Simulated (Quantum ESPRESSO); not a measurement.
# LaGe3Rh (I4mm) in Quantum ESPRESSO: a series of runs, part 2 of 2

Quantum ESPRESSO 7.5. Earlier steps stand in the parts before.

### Step 10. Band structure, PBEsol

File pw.in:

```
&CONTROL
  calculation = 'scf'
  prefix = 'pwscf'
  outdir = './tmp'
  pseudo_dir = './pseudo'
  tprnfor = .true.
  tstress = .true.
  disk_io = 'low'
/
&SYSTEM
  ibrav = 0
  nat = 5
  ntyp = 3
  ecutwfc = 45
  ecutrho = 360
  nbnd = 45
  occupations = 'smearing'
  smearing = 'fd'
  degauss = 0.00367493
/
&ELECTRONS
  conv_thr = 1d-09
  electron_maxstep = 120
  mixing_beta = 0.5
/
ATOMIC_SPECIES
La   138.9055 la_pbesol_v1.uspp.F.UPF
Rh   102.9055 rh_pbesol_v1.4.uspp.F.UPF
Ge    72.6300 ge_pbesol_v1.4.uspp.F.UPF
CELL_PARAMETERS angstrom
  -2.2160949951    2.2160949951    5.0506525313
   2.2160949951   -2.2160949951    5.0506525313
   2.2160949951    2.2160949951   -5.0506525313
ATOMIC_POSITIONS crystal
La     0.5786844200    0.5786844200    0.0000000000
Rh     0.2388792300    0.2388792300    0.0000000000
Ge     0.0003786200    0.0003786200    0.0000000000
Ge     0.8419251500    0.3419251500    0.5000000000
Ge     0.3419251500    0.8419251500    0.5000000000
K_POINTS automatic
9 9 9 0 0 0
```

File bands.in:

```
&CONTROL
  calculation = 'bands'
  prefix = 'pwscf'
  outdir = './tmp'
  pseudo_dir = './pseudo'
  disk_io = 'low'
  verbosity = 'high'
/
&SYSTEM
  ibrav = 0
  nat = 5
  ntyp = 3
  ecutwfc = 45
  ecutrho = 360
  nbnd = 45
  occupations = 'smearing'
  smearing = 'fd'
  degauss = 0.00367493
/
&ELECTRONS
  conv_thr = 1d-08
  electron_maxstep = 120
  mixing_beta = 0.5
  diago_full_acc = .true.
/
ATOMIC_SPECIES
La   138.9055 la_pbesol_v1.uspp.F.UPF
Rh   102.9055 rh_pbesol_v1.4.uspp.F.UPF
Ge    72.6300 ge_pbesol_v1.4.uspp.F.UPF
CELL_PARAMETERS angstrom
  -2.2160949951    2.2160949951    5.0506525313
   2.2160949951   -2.2160949951    5.0506525313
   2.2160949951    2.2160949951   -5.0506525313
ATOMIC_POSITIONS crystal
La     0.5786844200    0.5786844200    0.0000000000
Rh     0.2388792300    0.2388792300    0.0000000000
Ge     0.0003786200    0.0003786200    0.0000000000
Ge     0.8419251500    0.3419251500    0.5000000000
Ge     0.3419251500    0.8419251500    0.5000000000
K_POINTS crystal
60
 0.0000000000  0.0000000000  0.0000000000 1
 0.0000000000  0.0000000000  0.0625000000 1
 0.0000000000  0.0000000000  0.1250000000 1
 0.0000000000  0.0000000000  0.1875000000 1
 0.0000000000  0.0000000000  0.2500000000 1
 0.0000000000  0.0000000000  0.3125000000 1
 0.0000000000  0.0000000000  0.3750000000 1
 0.0000000000  0.0000000000  0.4375000000 1
 0.0000000000  0.0000000000  0.5000000000 1
-0.0962613099  0.0962613099  0.5000000000 1
-0.1366351789  0.1366351789  0.4596261310 1
-0.1770090479  0.1770090479  0.4192522620 1
-0.2173829169  0.2173829169  0.3788783930 1
-0.2577567859  0.2577567859  0.3385045240 1
-0.2981306550  0.2981306550  0.2981306550 1
-0.2555405614  0.2555405614  0.2555405614 1
-0.2129504678  0.2129504678  0.2129504678 1
-0.1703603743  0.1703603743  0.1703603743 1
-0.1277702807  0.1277702807  0.1277702807 1
-0.0851801871  0.0851801871  0.0851801871 1
-0.0425900936  0.0425900936  0.0425900936 1
 0.0000000000  0.0000000000  0.0000000000 1
 0.0833333333  0.0833333333 -0.0833333333 1
 0.1666666667  0.1666666667 -0.1666666667 1
 0.2500000000  0.2500000000 -0.2500000000 1
 0.3333333333  0.3333333333 -0.3333333333 1
 0.4166666667  0.4166666667 -0.4166666667 1
 0.5000000000  0.5000000000 -0.5000000000 1
 0.4596261310  0.5403738690 -0.4596261310 1
 0.4192522620  0.5807477380 -0.4192522620 1
 0.3788783930  0.6211216070 -0.3788783930 1
 0.3385045240  0.6614954760 -0.3385045240 1
 0.2981306550  0.7018693450 -0.2981306550 1
 0.1987537700  0.6345795634 -0.1987537700 1
 0.0993768850  0.5672897817 -0.0993768850 1
 0.0000000000  0.5000000000  0.0000000000 1
 0.0357142857  0.4642857143  0.0357142857 1
 0.0714285714  0.4285714286  0.0714285714 1
 0.1071428571  0.3928571429  0.1071428571 1
 0.1428571429  0.3571428571  0.1428571429 1
 0.1785714286  0.3214285714  0.1785714286 1
 0.2142857143  0.2857142857  0.2142857143 1
 0.2500000000  0.2500000000  0.2500000000 1
 0.3333333333  0.3333333333  0.1345795634 1
 0.4166666667  0.4166666667  0.0191591267 1
 0.5000000000  0.5000000000 -0.0962613099 1
 0.5000000000  0.5000000000 -0.1366351789 1
 0.5000000000  0.5000000000 -0.1770090479 1
 0.5000000000  0.5000000000 -0.2173829169 1
 0.5000000000  0.5000000000 -0.2577567859 1
 0.5000000000  0.5000000000 -0.2981306550 1
 0.5000000000  0.5000000000 -0.3385045240 1
 0.5000000000  0.5000000000 -0.3788783930 1
 0.5000000000  0.5000000000 -0.4192522620 1
 0.5000000000  0.5000000000 -0.4596261310 1
 0.5000000000  0.5000000000 -0.5000000000 1
 0.0000000000  0.0000000000  0.5000000000 1
 0.0833333333  0.0833333333  0.4166666667 1
 0.1666666667  0.1666666667  0.3333333333 1
 0.2500000000  0.2500000000  0.2500000000 1
```

Potentials or basis: GBRV 1.5 PBEsol.

Launch:

```
$ OMP_NUM_THREADS=1 mpirun -n 2 pw.x -nk 2 -in pw.in > pw.out
$ OMP_NUM_THREADS=1 mpirun -n 2 pw.x -nk 2 -in bands.in > bands.out
```

pw.out:

```text
This program is part of the open-source Quantum ESPRESSO suite
     for quantum simulation of materials; please cite
[... 6 lines left out ...]
     using ibrav=0 with symmetry is DISCOURAGED, use correct ibrav instead

     K-points division:     npool     =       2
     Subspace diagonalization in iterative solution of the eigenvalue problem:
     a serial algorithm will be used

     G-vector sticks info
     --------------------
     sticks:   dense  smooth     PW     G-vecs:    dense   smooth      PW
     Sum        3223    1609    497                77165    27209    4635

     Using Slab Decomposition

     bravais-lattice index     =            0
     lattice parameter (alat)  =      11.2325  a.u.
     unit-cell volume          =     669.5466 (a.u.)^3
     number of atoms/cell      =            5
     number of atomic types    =            3
     number of electrons       =        68.00
     number of Kohn-Sham states=           45
     kinetic-energy cutoff     =      45.0000  Ry
     charge density cutoff     =     360.0000  Ry
     scf convergence threshold =      1.0E-09
     mixing beta               =       0.5000
     number of iterations used =            8  plain     mixing
     Exchange-correlation= SLA  PW   PSX  PSC
                           (   1   4  10   8   0   0   0)

     celldm(1)=  11.232549  celldm(2)=   0.000000  celldm(3)=   0.000000
     celldm(4)=   0.000000  celldm(5)=   0.000000  celldm(6)=   0.000000

     crystal axes: (cart. coord. in units of alat)
               a(1) = (  -0.372828   0.372828   0.849705 )
               a(2) = (   0.372828  -0.372828   0.849705 )
               a(3) = (   0.372828   0.372828  -0.849705 )

     reciprocal axes: (cart. coord. in units 2 pi/alat)
               b(1) = ( -0.000000  1.341100  0.588440 )
               b(2) = (  1.341100 -0.000000  0.588440 )
               b(3) = (  1.341100  1.341100  0.000000 )

     PseudoPot. # 1 for La read from file:
     la_pbesol_v1.uspp.F.UPF
     Pseudo is Ultrasoft + core correction, Zval = 11.0
     Generated by new atomic code, or converted to UPF format
[... 157 lines left out ...]
     ethr =  4.31E-04,  avg # of iterations =  1.3

     negative rho (up, down):  1.155E-01 0.000E+00
[... 85 lines left out ...]
     iteration # 11     ecut=    45.00 Ry     beta= 0.50
     Davidson diagonalization with overlap
     ethr =  3.04E-11,  avg # of iterations =  2.8

     negative rho (up, down):  1.087E-01 0.000E+00

     End of self-consistent calculation

          k = 0.0000 0.0000 0.0000 (  3357 PWs)   bands (ev):

   -33.0325 -33.0325 -33.0147 -19.4043 -11.1661 -11.1658 -11.1417 -11.1417
   -11.1262 -11.0813 -11.0626 -11.0626 -11.0598 -11.0591 -11.0054 -10.9817
   -10.9753 -10.9573 -10.9573  -3.1912  -3.0319  -3.0319   1.5533   6.1775
     6.2841   8.7897   8.7897   9.9888  10.3163  10.7945  10.9556  11.9064
    11.9064  13.5466  13.5466  14.3017  14.6995  15.4841  15.5412  15.5412
    15.6931  15.7185  16.1208  16.1208  16.1635
[... 561 lines left out ...]
   -33.0332 -33.0332 -33.0144 -19.3950 -11.1649 -11.1435 -11.1428 -11.1345
   -11.1332 -11.0833 -11.0759 -11.0697 -11.0633 -11.0547 -11.0038 -10.9819
   -10.9807 -10.9592 -10.9563  -3.2462  -3.1383  -3.1298   2.7586   5.4296
     5.4367   8.6926   9.4502   9.4777   9.8442  10.6471  10.8544  12.5765
    12.8398  13.4175  13.6066  14.2663  14.9717  15.2105  15.5309  15.5603
    15.6284  15.6396  15.8043  15.9576  16.2493

          k =-0.0000 0.5960 0.0000 (  3389 PWs)   bands (ev):

   -33.0341 -33.0325 -33.0144 -19.3938 -11.1540 -11.1447 -11.1421 -11.1317
   -11.1221 -11.1031 -11.0733 -11.0702 -11.0689 -11.0576 -11.0024 -10.9809
   -10.9765 -10.9673 -10.9548  -3.3179  -3.1751  -3.0015   2.9476   4.1757
     6.5917   8.9933   9.2622  10.0279  10.1516  10.5581  10.9342  11.5090
    12.0654  12.4060  13.2462  15.1836  15.3625  15.4633  15.5436  15.6013
    15.6335  15.7382  15.7632  16.3966  16.4553
[... 75 lines left out ...]
   -33.0325 -33.0325 -33.0148 -19.4029 -11.1672 -11.1655 -11.1419 -11.1419
   -11.1259 -11.0783 -11.0626 -11.0626 -11.0615 -11.0591 -11.0057 -10.9809
   -10.9763 -10.9568 -10.9568  -3.3220  -3.0400  -3.0400   2.2692   5.1339
     6.0844   9.2201   9.2201   9.2903  10.8316  11.0967  11.0967  11.2378
    13.1651  14.3434  14.3434  14.4197  14.7430  15.2943  15.4381  15.5103
    15.5103  15.6593  15.8271  15.8271  16.0718

          k =-0.0000 1.1921 0.0000 (  3415 PWs)   bands (ev):

   -33.0327 -33.0325 -33.0147 -19.4017 -11.1668 -11.1625 -11.1416 -11.1406
   -11.1272 -11.0772 -11.0642 -11.0637 -11.0623 -11.0603 -11.0054 -10.9813
   -10.9773 -10.9571 -10.9565  -3.3138  -3.0743  -3.0360   2.3563   5.1771
     5.9633   9.1171   9.2856   9.3673  10.7047  10.7131  11.0491  11.5127
    13.5830  13.9107  14.4508  14.5533  14.9091  15.2425  15.3193  15.4069
    15.5621  15.6178  15.8180  15.8412  16.1293

     the Fermi energy is    13.4098 ev

!    total energy              =    -913.22125010 Ry
     estimated scf accuracy    <          3.1E-10 Ry
     smearing contrib. (-TS)   =      -0.00095934 Ry
     internal energy E=F+TS    =    -913.22029076 Ry

     The total energy is F=E-TS. E is the sum of the following terms:
     one-electron contribution =    -443.18915368 Ry
     hartree contribution      =     283.02139030 Ry
     xc contribution           =    -251.83868860 Ry
     ewald contribution        =    -501.21383878 Ry

     convergence has been achieved in  11 iterations

     negative rho (up, down):  1.087E-01 0.000E+00

     Forces acting on atoms (cartesian axes, Ry/au):

     atom    1 type  1   force =    -0.00000000   -0.00000000    0.00073298
     atom    2 type  2   force =     0.00000000    0.00000000    0.00121145
     atom    3 type  3   force =     0.00000000   -0.00000000    0.00305675
     atom    4 type  3   force =    -0.00000000    0.00000000   -0.00250059
     atom    5 type  3   force =     0.00000000    0.00000000   -0.00250059

     Total force =     0.004884     Total SCF correction =     0.000049

     Computing stress (Cartesian axis) and pressure

     negative rho (up, down):  1.087E-01 0.000E+00
          total   stress  (Ry/bohr**3)                   (kbar)     P=      -25.97
  -0.00017439  -0.00000000  -0.00000000          -25.65       -0.00       -0.00
  -0.00000000  -0.00017439  -0.00000000           -0.00      -25.65       -0.00
  -0.00000000  -0.00000000  -0.00018081           -0.00       -0.00      -26.60

=------------------------------------------------------------------------------=
   JOB DONE.
=------------------------------------------------------------------------------=
```

It took 4.5 min on 2 MPI ranks of Arm Neoverse V2, shared host; peak memory 1.1 GiB.

Results:

| Property | Result |
| --- | --- |
| Free energy | -12425.0081 eV |
| Pressure | -2.6 GPa |
| Largest force | 0.079 eV/Å |
| Band gap on the k mesh | none (metal or under the smearing width) |

Forces in eV/Å, atoms in the order of the input:
```
La   0.000  0.000  0.019
Rh   0.000  0.000  0.031
Ge   0.000  0.000  0.079
Ge   0.000  0.000 -0.064
Ge   0.000  0.000 -0.064
```

Levels at the corners of the path, in eV from the Fermi level:
| point | band 31 | band 32 | band 33 | band 34 | band 35 | band 36 | band 37 | band 38 |
| --- | --- | --- | --- | --- | --- | --- | --- | --- |
| Γ | -2.45 | -1.50 | -1.50 | 0.14 | 0.14 | 0.89 | 1.29 | 2.07 |
| X | -2.71 | -2.62 | -1.83 | -1.61 | 1.81 | 1.88 | 1.97 | 2.16 |
| Y | -2.52 | -2.19 | -1.81 | -1.34 | 1.63 | 1.86 | 1.92 | 2.09 |
| S | -2.29 | -1.88 | -1.32 | -0.34 | 0.70 | 1.50 | 1.89 | 1.93 |
| Γ | -2.45 | -1.50 | -1.50 | 0.14 | 0.14 | 0.89 | 1.29 | 2.07 |
| Z | -2.33 | -2.14 | -0.19 | 0.92 | 0.92 | 1.02 | 1.41 | 1.85 |
| S1 | -2.29 | -1.88 | -1.32 | -0.34 | 0.70 | 1.50 | 1.89 | 1.93 |
| N | -2.35 | -1.95 | -1.18 | -0.48 | 0.22 | 1.27 | 1.73 | 1.83 |
| P | -2.58 | -2.18 | -2.18 | -1.60 | 1.31 | 1.90 | 1.90 | 2.16 |
| Y1 | -2.52 | -2.19 | -1.81 | -1.34 | 1.63 | 1.86 | 1.92 | 2.09 |
| Z | -2.33 | -2.14 | -0.19 | 0.92 | 0.92 | 1.02 | 1.41 | 1.85 |
| X | -2.71 | -2.62 | -1.83 | -1.61 | 1.81 | 1.88 | 1.97 | 2.16 |
| P | -2.58 | -2.18 | -2.18 | -1.60 | 1.31 | 1.90 | 1.90 | 2.16 |

Caveat: some levels on the path didn't converge; spin-orbit coupling is left out, which moves the levels of the heavy elements.
